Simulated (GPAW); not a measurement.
Runs of GPAW 26.7.0 on Nb2InS4. The cell holds a slab with vacuum, 7 atoms: a = 3.339 Å, b = 3.339 Å, c = 26.876 Å, α = 90.00°, β = 90.00°, γ = 120.00°. 

```csv
level,potentials or basis,gap on the mesh (eV),largest force (eV/Å),work function (eV)
PBE,"GPAW PAW data sets (gpaw-data 1.2.1), pw",none,0.28,(a)
revPBE,"the program's PAW data sets (release 1.2.1) made for this functional, pw",none,0.24,5.84
WC,"PAW data sets generated in the run's folder for this functional, pw",none,0.57,5.97
RPBE,"the program's PAW data sets (release 1.2.1) made for this functional, pw",none,0.24,5.84
BEEF-vdW,"GPAW PAW data sets (gpaw-data 1.2.1), pw",none,0.26,(c)
vdW-DF-cx,"GPAW PAW data sets (gpaw-data 1.2.1), pw",none,0.32,6.07
LDA,"the program's PAW data sets (release 1.2.1) made for this functional, pw",none,0.87,(b)
PBEsol,"PAW data sets generated in the run's folder for this functional, pw",none,(d),5.97
r2SCAN,"GPAW PAW data sets (gpaw-data 1.2.1), pw",none,0.46,6.09
```

Alike in all rows: task single point; no spin polarisation; cell the (0 0 1) slab of NbInS2, cut from the database cell, not relaxed; k mesh 9 × 9 × 1; cutoff (eV) 450; smearing fermi-dirac 0.05 eV.

**Question.** Fill in the values left out.

**Answer.** (a) 5.93; (b) 6.16; (c) 6.26; (d) 0.61.

Caveats: the PAW data sets were made with another functional, which shifts forces and pressure a little (some runs).

A k mesh can miss the band edges, and the runs leave out spin-orbit coupling on In, Nb.

A gap of «none» marks a metal or a gap under the smearing width.

Not every run made on this cell is shown here.

Time and hardware: 9 timed runs behind this (inputs of 7 atoms) took 85 s to 4.5 min of wall time each (median 89 s), on one thread of Arm Neoverse V2. For example: RPBE single point, 85 s; PBE single point, 89 s; WC single point, 89 s; revPBE single point, 89 s; vdW-DF-cx single point, 90 s; r2SCAN single point, 4.5 min. This isn't a like-for-like benchmark. The hosts were shared, so the times are rough.
